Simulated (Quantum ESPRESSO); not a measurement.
# YN (P1) in Quantum ESPRESSO: settings compared, part 2 of 2

Quantum ESPRESSO 7.5. The steps go on from the part before.

### Step 3. Single point, RPBE

Contents of pw.in:

```
&CONTROL
  calculation = 'scf'
  prefix = 'pwscf'
  outdir = './tmp'
  pseudo_dir = './pseudo'
  tprnfor = .true.
  tstress = .true.
  disk_io = 'nowf'
/
&SYSTEM
  ibrav = 0
  nat = 2
  ntyp = 2
  ecutwfc = 45
  ecutrho = 360
  nbnd = 14
  input_dft = 'rpbe'
  occupations = 'smearing'
  smearing = 'fd'
  degauss = 0.00999582
/
&ELECTRONS
  conv_thr = 4d-10
  electron_maxstep = 120
  mixing_beta = 0.5
/
ATOMIC_SPECIES
Y     88.9058 y_pbesol_v1.4.uspp.F.UPF
N     14.0070 n_pbesol_v1.2.uspp.F.UPF
CELL_PARAMETERS bohr
   0.0000000000    5.0039815499    5.0039815499
   5.0039815499    0.0000000000    5.0039815499
   5.0039815499    5.0039815499    0.0000000000
ATOMIC_POSITIONS bohr
Y      4.9662204543    4.8714601057    9.6057226967
N      7.5437334205    7.6384937691    7.9082127281
K_POINTS automatic
9 9 9 0 0 0
```

Potentials or basis: GBRV 1.5 PBEsol.

Run with:

```sh
$ OMP_NUM_THREADS=1 pw.x -in pw.in > pw.out
```

pw.out:

```text
This program is part of the open-source Quantum ESPRESSO suite
     for quantum simulation of materials; please cite
         "P. Giannozzi et al., J. Phys.:Condens. Matter 21 395502 (2009);
         "P. Giannozzi et al., J. Phys.:Condens. Matter 29 465901 (2017);
         "P. Giannozzi et al., J. Chem. Phys. 152 154105 (2020);
     in publications or presentations arising from this work. More details at

     IMPORTANT: XC functional enforced from input :
     Exchange-correlation= RPBE
                           (   1   4  44   4   0   0   0)
     Any further DFT definition will be discarded
     Please, verify this is what you really want

     G-vector sticks info
     --------------------
     sticks:   dense  smooth     PW     G-vecs:    dense   smooth      PW
     Sum        1237     625    199                28811    10177    1807

     Using Slab Decomposition

     bravais-lattice index     =            0
     lattice parameter (alat)  =       7.0767  a.u.
     unit-cell volume          =     250.5977 (a.u.)^3
     number of atoms/cell      =            2
     number of atomic types    =            2
     number of electrons       =        16.00
     number of Kohn-Sham states=           14
     kinetic-energy cutoff     =      45.0000  Ry
     charge density cutoff     =     360.0000  Ry
     scf convergence threshold =      4.0E-10
     mixing beta               =       0.5000
     number of iterations used =            8  plain     mixing
     Exchange-correlation= RPBE
                           (   1   4  44   4   0   0   0)

     celldm(1)=   7.076699  celldm(2)=   0.000000  celldm(3)=   0.000000
     celldm(4)=   0.000000  celldm(5)=   0.000000  celldm(6)=   0.000000

     crystal axes: (cart. coord. in units of alat)
               a(1) = (   0.000000   0.707107   0.707107 )
               a(2) = (   0.707107   0.000000   0.707107 )
               a(3) = (   0.707107   0.707107   0.000000 )

     reciprocal axes: (cart. coord. in units 2 pi/alat)
               b(1) = ( -0.707107  0.707107  0.707107 )
               b(2) = (  0.707107 -0.707107  0.707107 )
               b(3) = (  0.707107  0.707107 -0.707107 )

     PseudoPot. # 1 for Y  read from file:
     y_pbesol_v1.4.uspp.F.UPF
     Pseudo is Ultrasoft + core correction, Zval = 11.0
     Generated by new atomic code, or converted to UPF format
     Using radial grid of  885 points,  6 beta functions with:
                l(1) =   0
                l(2) =   0
                l(3) =   1
                l(4) =   1
                l(5) =   2
                l(6) =   2
     Q(r) pseudized with  8 coefficients,  rinner =    1.200   1.200   1.200
                                                       1.200   1.200

     PseudoPot. # 2 for N  read from file:
     n_pbesol_v1.2.uspp.F.UPF
     Pseudo is Ultrasoft + core correction, Zval =  5.0
     Generated by new atomic code, or converted to UPF format
     Using radial grid of  729 points,  4 beta functions with:
                l(1) =   0
                l(2) =   0
                l(3) =   1
                l(4) =   1
     Q(r) pseudized with  8 coefficients,  rinner =    0.900   0.900   0.900

     atomic species   valence    mass     pseudopotential
     Y                11.00    88.90580     Y ( 1.00)
     N                 5.00    14.00700     N ( 1.00)

     No symmetry found

   Cartesian axes

     site n.     atom                  positions (alat units)
         1        Y      tau(   1) = (   0.7017708   0.6883803   1.3573734  )
         2        N      tau(   2) = (   1.0659961   1.0793866   1.1175003  )

     number of k points=   365  Fermi-Dirac smearing, width (Ry)=  0.0100

     Number of k-points >= 100: set verbosity='high' to print them.

     Dense  grid:    28811 G-vectors     FFT dimensions: (  45,  45,  45)

     Smooth grid:    10177 G-vectors     FFT dimensions: (  32,  32,  32)

     Check: negative core charge=   -0.000001

     Initial potential from superposition of free atoms

     starting charge      15.9959, renormalised to      16.0000
     Starting wfcs are   17 randomized atomic wfcs

     Self-consistent Calculation

     iteration #  1     ecut=    45.00 Ry     beta= 0.50
     Davidson diagonalization with overlap
     ethr =  1.00E-02,  avg # of iterations =  2.1

     total energy              =    -112.81703356 Ry
     estimated scf accuracy    <       1.30481567 Ry

     iteration #  2     ecut=    45.00 Ry     beta= 0.50
     Davidson diagonalization with overlap
     ethr =  8.16E-03,  avg # of iterations =  2.0

     total energy              =    -113.09355993 Ry
     estimated scf accuracy    <       1.19848039 Ry

     iteration #  3     ecut=    45.00 Ry     beta= 0.50
     Davidson diagonalization with overlap
     ethr =  7.49E-03,  avg # of iterations =  1.6
[... 36 lines left out ...]
     total energy              =    -113.31686523 Ry
     estimated scf accuracy    <       0.00000005 Ry

     iteration #  9     ecut=    45.00 Ry     beta= 0.50
     Davidson diagonalization with overlap
     ethr =  3.15E-10,  avg # of iterations =  3.9

     total energy              =    -113.31686528 Ry
     estimated scf accuracy    <          8.2E-09 Ry

     iteration # 10     ecut=    45.00 Ry     beta= 0.50
     Davidson diagonalization with overlap
     ethr =  5.10E-11,  avg # of iterations =  2.0

     End of self-consistent calculation

     Number of k-points >= 100: set verbosity='high' to print the bands.

     the Fermi energy is     9.6234 ev

!    total energy              =    -113.31686528 Ry
     estimated scf accuracy    <          3.2E-10 Ry
     smearing contrib. (-TS)   =      -0.00002291 Ry
     internal energy E=F+TS    =    -113.31684237 Ry

     The total energy is F=E-TS. E is the sum of the following terms:
     one-electron contribution =     -24.49425588 Ry
     hartree contribution      =      19.31827733 Ry
     xc contribution           =     -33.12988114 Ry
     ewald contribution        =     -75.01098268 Ry

     convergence has been achieved in  10 iterations

     Forces acting on atoms (cartesian axes, Ry/au):

     atom    1 type  1   force =     0.07350732    0.07263992    0.13972955
     atom    2 type  2   force =    -0.07350732   -0.07263992   -0.13972955

     Total force =     0.245781     Total SCF correction =     0.000019

     Computing stress (Cartesian axis) and pressure

          total   stress  (Ry/bohr**3)                   (kbar)     P=      106.92
   0.00101759   0.00106368   0.00039659          149.69      156.47       58.34
   0.00106368   0.00091496   0.00027680          156.47      134.60       40.72
   0.00039659   0.00027680   0.00024785           58.34       40.72       36.46

=------------------------------------------------------------------------------=
   JOB DONE.
=------------------------------------------------------------------------------=
```

Wall time 54 s (1 thread of Intel Xeon 6975P-C (Granite Rapids), shared host); peak memory 0.24 GiB.

Results:

| Property | Result |
| --- | --- |
| Free energy | -1541.7545 eV |
| Pressure | 10.7 GPa |
| Largest force | 4.468 eV/Å |
| Band gap on the k mesh | 1.83 eV, indirect (least direct gap 1.90 eV) |

Forces on the atoms (eV/Å):
```
Y    1.890  1.868  3.593
N   -1.890 -1.868 -3.593
```

Levels at points of the mesh, in eV from the valence-band top:
```tsv
k point	band 6	band 7	band 8	band 9	band 10	band 11
(0.00, 0.00, 0.00)	-1.80	-1.56	-1.03	1.86	5.19	5.24
```

Caveat: the potentials were made for another functional, which shifts forces and pressure; an odd mesh through Γ misses points on the zone boundary, where band edges often lie. RPBE gaps usually lie below the measured ones, often by a third to a half.

### Step 4. For comparison

An earlier run on the cell as given: functional PBE; potentials or basis SSSP 1.3 efficiency PBE; cutoff 816 eV; density cutoff 6531 eV; k mesh 9 × 9 × 9; occupations fermi-dirac, width 0.05 eV; no spin polarisation.

* Pressure: 8.7 GPa
* Largest force: 4.491 eV/Å
* Band gap on the k mesh: 1.73 eV, indirect (least direct gap 1.80 eV)

### Step 5. Overview

| task | level | potentials or basis | cell | k mesh | cutoff (eV) | smearing | form of the LDA correlation | most ionic steps | forc conv thr | etot conv thr | ion dynamics | gap on the mesh (eV) | pressure (GPa) | largest force (eV/Å) |
| --- | --- | --- | --- | --- | --- | --- | --- | --- | --- | --- | --- | --- | --- | --- |
| relaxation of the atoms | LDA | JTH 2.0 LDA | atoms relaxed | 6 × 6 × 6 | 544 | gaussian 0.1 eV | PW92 | 40 | 0.0004 Ry/bohr | 1e-05 Ry | bfgs | 1.96 | - | 0.01 |
| single point | RPBE | GBRV 1.5 PBEsol | as given | 9 × 9 × 9 | 612 | fermi-dirac 0.136 eV | - | - | - | - | - | 1.83 | 10.7 | 4.47 |
| single point | PBE | SSSP 1.3 efficiency PBE | as given | 9 × 9 × 9 | 816 | fermi-dirac 0.05 eV | - | - | - | - | - | 1.73 | 8.7 | 4.49 |

Alike in all rows: no spin polarisation.

Caveats: an odd mesh through Γ misses points on the zone boundary, where band edges often lie (some runs); the cutoff is low for these files, which shifts pressure and relaxed volume (some runs); the potentials were made for another functional, which shifts forces and pressure (some runs); forces of over 1 eV/Å show positions far from the minimum, so gaps and moduli don't describe the material at rest (some runs).

Total energies depend on the potentials used, so only differences within one code and one set of settings carry meaning.
